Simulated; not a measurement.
# TiSi (Amm2): equation of state

How stiff is TiSi in PBE, and what volume does it want? The cell is scaled to several volumes.

Everything below comes from runs of the program. Logs are shortened: lines on timing, memory, paths and dates and some standing lists are left out, and cuts for length are marked.

**1. The structure**

Symmetry: Amm2, No. 38, orthorhombic system. Conventional cell: a = 3.799 Å, b = 3.613 Å, c = 4.279 Å, α = 90.00°, β = 90.00°, γ = 90.00°. Ti (site symmetry mm2) is surrounded by 8 Si at 2.62 to 2.90 Å and 4 Ti at 2.80 Å. Si (site symmetry mm2) is surrounded by 8 Ti at 2.62 to 2.90 Å and 4 Si at 2.80 Å.

The cell comes from a database or a generator and needn't be the stable form of this composition.

**2. Equation of state, PBE**

Potentials or basis: all-electron LAPW, scalar-relativistic.

No new run: the results of the series are fitted here.

What came out:

```yaml
Equilibrium_volume: 14.67 Å³/atom
Bulk_modulus_at_fixed_shape_and_positions: 137 GPa
Pressure_derivative_of_the_bulk_modulus: 4.1
```

Energy against volume, from the lowest point:
| volume (Å³/atom) | energy (meV/atom) |
| --- | --- |
| 13.803 | 24.18 |
| 14.097 | 10.20 |
| 14.391 | 2.33 |
| 14.684 | 0.00 |
| 14.978 | 2.68 |
| 15.272 | 9.88 |
| 15.566 | 21.15 |

Caveat: the cell was scaled at fixed shape and fractional positions, which overstates the stiffness of a crystal with free parameters, most of all of layers and chains.

The PBE equation of state behind this (2 atoms in its input) took 3.4 min on one thread of Arm Neoverse V1. The host was shared with other jobs. The program was a development build.
